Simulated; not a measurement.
**Relativistic treatment of ZrB**

```xyz
2
Lattice="0.0000 2.3250 2.3250 2.3250 0.0000 2.3250 2.3250 2.3250 0.0000" Properties=species:S:1:pos:R:3 pbc="T T T"
Zr    0.0000    0.0000    0.0000
B     2.3250    2.3250    2.3250
```

Atom numbers follow the list: Zr1, B2.

The geometry is COD entry 9008776, unchecked; take it as a test cell.

Spin polarisation is left out, and whether a magnetic state lies lower isn't shown here.

One fixed cell is solved with PBE by LAPW (all electrons) under different relativistic treatments. Pressure is positive in compression.

Numerical set-up: a Γ-centred 14×14×14 k mesh, Fermi–Dirac smearing of 0.05 eV, basis error target 0.25 meV/atom, no spin polarisation.

```csv
setting,P (GPa)
scalar-relativistic,34.84
non-relativistic,?
with spin–orbit coupling,34.79
"scalar-relativistic, inner shells corrected to Dirac",34.85
```

Problem. Fill in "P (GPa)" for the row "non-relativistic".

Solution. 36.12.

Time and hardware: 4 timed runs behind this (inputs of 2 atoms) took 20 s to 4.1 min of wall time each, on one thread of Arm Neoverse V1 (where recorded). Some hosts were shared with other jobs. The program was a development build.
